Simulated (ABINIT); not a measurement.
# HgTe (Coloradoite) (F-43m) in ABINIT: further runs, part 2 of 2

ABINIT 10.8.3 (patched build). Earlier steps stand in the parts before.

## (3) Equation of state, PBEsol

run.abi reads:

```
ndtset 7
getwfk -1
scalecart1 3*0.9795861087
scalecart2 3*0.9864848297
scalecart3 3*0.9932883884
scalecart4 3*1.0000000000
scalecart5 3*1.0066227096
scalecart6 3*1.0131594038
scalecart7 3*1.0196128224

pp_dirpath "./"
pseudos "Hg.upf, Te.upf"

acell 3*1.0 Angstrom
rprim
     0.0000000000     3.2145000000     3.2145000000
     3.2145000000     0.0000000000     3.2145000000
     3.2145000000     3.2145000000     0.0000000000
ntypat 2
znucl 80 52
natom 2
typat 1 2
xred
     0.0000000000     0.0000000000     0.0000000000
     0.7500000000     0.7500000000     0.7500000000

ecut 40.0

kptopt 1
ngkpt 7 7 7
nshiftk 1
shiftk 0.0 0.0 0.0

ixc -116133

nband 22
occopt 3
tsmear 0.05 eV

nstep 100
tolvrs 1.0e-10

iomode 3
prtwf 1
prtden 0
prteig 0
prtebands 0
```

Potentials or basis: PseudoDojo NC SR PBEsol v0.4.1 standard.

Run with:

```
> abinit run.abi > log 2>&1
```

run.abo:

```text
.Version 10.8.3 of ABINIT
 DATASET    1 : space group F-4 3 m (#216); Bravais cF (face-center cubic)
================================================================================
 Values of the parameters that define the memory need for DATASET  1.
     intxc =       0    ionmov =       0      iscf =       7    lmnmax =       7
     lnmax =       7     mgfft =      48  mpssoang =       4    mqgrid =    3001
     natom =       2  nloc_mem =       1    nspden =       1   nspinor =       1
    nsppol =       1      nsym =      24    n1xccc =    2501    ntypat =       2
    occopt =       3   xclevel =       2
       mpw =        5115          nfft =      110592          nkpt =          20
================================================================================
================================================================================
[... 61 lines left out ...]
 DATASET    7 : space group F-4 3 m (#216); Bravais cF (face-center cubic)
================================================================================
 Values of the parameters that define the memory need for DATASET  7.
     intxc =       0    ionmov =       0      iscf =       7    lmnmax =       7
     lnmax =       7     mgfft =      50  mpssoang =       4    mqgrid =    3001
     natom =       2  nloc_mem =       1    nspden =       1   nspinor =       1
    nsppol =       1      nsym =      24    n1xccc =    2501    ntypat =       2
    occopt =       3   xclevel =       2
       mpw =        5777          nfft =      125000          nkpt =          20
================================================================================
================================================================================

--------------------------------------------------------------------------------
------------- Echo of variables that govern the present computation ------------
--------------------------------------------------------------------------------
 -outvars: echo values of preprocessed input variables --------
            acell      1.8897261259E+00  1.8897261259E+00  1.8897261259E+00 Bohr
              amu      2.00590000E+02  1.27600000E+02
             ecut      4.00000000E+01 Hartree
           getwfk          -1
              ixc     -116133
           jdtset        1    2    3    4    5    6    7
         kptrlatt        7    0    0      0    7    0      0    0    7
          kptrlen1     5.89071421E+01
          kptrlen2     5.93219948E+01
          kptrlen3     5.97311249E+01
[... 126 lines left out ...]
--------------------------------------------------------------------------------

================================================================================

--- !BeginCycle
iteration_state: {dtset: 1, }
solver: {iscf: 7, nstep: 100, nline: 4, wfoptalg: 0, }
tolerances: {tolvrs: 1.00E-10, }
...
[... 1031 lines left out ...]
-Cartesian components of stress tensor (GPa)         [Pressure= -7.7248E-01 GPa]
- sigma(1 1)=  7.72478757E-01  sigma(3 2)=  0.00000000E+00
- sigma(2 2)=  7.72478757E-01  sigma(3 1)=  0.00000000E+00
- sigma(3 3)=  7.72478757E-01  sigma(2 1)=  0.00000000E+00

== END DATASET(S) ==============================================================
================================================================================

 -outvars: echo values of variables after computation  --------
            acell      1.8897261259E+00  1.8897261259E+00  1.8897261259E+00 Bohr
           etotal1    -2.7123811447E+02
           etotal2    -2.7123958939E+02
           etotal3    -2.7124066617E+02
           etotal4    -2.7124138938E+02
           etotal5    -2.7124179853E+02
           etotal6    -2.7124192923E+02
           etotal7    -2.7124181224E+02
            fcart1    -8.7673012897E-29 -8.7673012897E-29  2.6301903869E-28
                       8.7673012897E-29  8.7673012897E-29 -2.6301903869E-28
            fcart2    -0.0000000000E+00 -0.0000000000E+00 -0.0000000000E+00
                      -0.0000000000E+00 -0.0000000000E+00 -0.0000000000E+00
            fcart3    -2.2313180768E-29 -2.2313180768E-29  6.6939542305E-29
                       2.2313180768E-29  2.2313180768E-29 -6.6939542305E-29
            fcart4     1.1081711683E-29  1.1081711683E-29 -3.3245135048E-29
                      -1.1081711683E-29 -1.1081711683E-29  3.3245135048E-29
            fcart5    -5.5044017868E-30 -5.5044017868E-30  1.6513205361E-29
                       5.5044017868E-30  5.5044017868E-30 -1.6513205361E-29
[... 38 lines left out ...]
                       0.0000000000E+00  0.0000000000E+00  0.0000000000E+00
           xangst1     0.0000000000E+00  0.0000000000E+00  0.0000000000E+00
                       4.7233193196E+00  4.7233193196E+00  4.7233193196E+00
           xangst2     0.0000000000E+00  0.0000000000E+00  0.0000000000E+00
                       4.7565832276E+00  4.7565832276E+00  4.7565832276E+00
           xangst3     0.0000000000E+00  0.0000000000E+00  0.0000000000E+00
                       4.7893882868E+00  4.7893882868E+00  4.7893882868E+00
           xangst4     0.0000000000E+00  0.0000000000E+00  0.0000000000E+00
                       4.8217500000E+00  4.8217500000E+00  4.8217500000E+00
           xangst5     0.0000000000E+00  0.0000000000E+00  0.0000000000E+00
                       4.8536830500E+00  4.8536830500E+00  4.8536830500E+00
           xangst6     0.0000000000E+00  0.0000000000E+00  0.0000000000E+00
                       4.8852013553E+00  4.8852013553E+00  4.8852013553E+00
           xangst7     0.0000000000E+00  0.0000000000E+00  0.0000000000E+00
                       4.9163181264E+00  4.9163181264E+00  4.9163181264E+00
             xred      0.0000000000E+00  0.0000000000E+00  0.0000000000E+00
                       7.5000000000E-01  7.5000000000E-01  7.5000000000E-01
 Calculation completed.
```

What came out:

* Equilibrium volume: 34.55 Å³/atom
* Bulk modulus: 42 GPa
* Pressure derivative of the bulk modulus: 5.2

Energy against volume, from the lowest point:
| volume (Å³/atom) | energy (meV/atom) |
| --- | --- |
| 31.223 | 51.90 |
| 31.887 | 31.84 |
| 32.551 | 17.18 |
| 33.215 | 7.35 |
| 33.880 | 1.78 |
| 34.544 | 0.00 |
| 35.208 | 1.59 |

Caveat: pressures at fixed basis lie under the slope of the energies. Spin-orbit coupling is left out, which matters for the levels of Hg, Te.

## (4) Equation of state, PBE

run.abi reads:

```
ndtset 7
getwfk -1
scalecart1 3*0.9795861087
scalecart2 3*0.9864848297
scalecart3 3*0.9932883884
scalecart4 3*1.0000000000
scalecart5 3*1.0066227096
scalecart6 3*1.0131594038
scalecart7 3*1.0196128224

pp_dirpath "./"
pseudos "Hg.GGA_PBE-JTH.xml, Te.GGA_PBE-JTH.xml"

acell 3*1.0
rprim
     0.0000000000     6.0745246276     6.0745246276
     6.0745246276     0.0000000000     6.0745246276
     6.0745246276     6.0745246276     0.0000000000
ntypat 2
znucl 80 52
natom 2
typat 1 2
xred
     0.0000000000     0.0000000000     0.0000000000
     0.7500000000     0.7500000000     0.7500000000

ecut 517.016339 eV
pawecutdg 38.0
pawxcdev 0

kptopt 1
ngkpt 7 7 7
nshiftk 1
shiftk 0.0 0.0 0.0

ixc 11

nband 13
occopt 3
tsmear 0.05 eV

nstep 100
tolvrs 1.0e-9

iomode 3
prtwf 1
prtden 0
prteig 0
prtebands 0
enunit 2
```

Potentials or basis: JTH PAW PBE v2.0.

Run with:

```
> abinit run.abi > log 2>&1
```

The run converged. Its results:

| Item | Value |
| --- | --- |
| Equilibrium volume | 36.94 Å³/atom (rough: see the caveat) |
| Bulk modulus | 35 GPa (rough) |

Energy against volume, from the lowest point:
| volume (Å³/atom) | energy (meV/atom) |
| --- | --- |
| 31.223 | 125.40 |
| 31.887 | 91.37 |
| 32.551 | 63.36 |
| 33.215 | 40.81 |
| 33.880 | 23.05 |
| 34.544 | 9.56 |
| 35.208 | 0.00 |

Caveat: pressures at fixed basis lie under the slope of the energies; the minimum lies near or beyond the end of the volumes run. Spin-orbit coupling is left out, which matters for the levels of Hg, Te.

## (5) Comparison with measurements

Step 3. Against the measured bulk modulus of HgTe, 43 GPa (a printed reference work, monograph), the calculated 42 GPa is off by -2.0 %. The fit is for a static lattice scaled at fixed shape and fixed fractional positions.
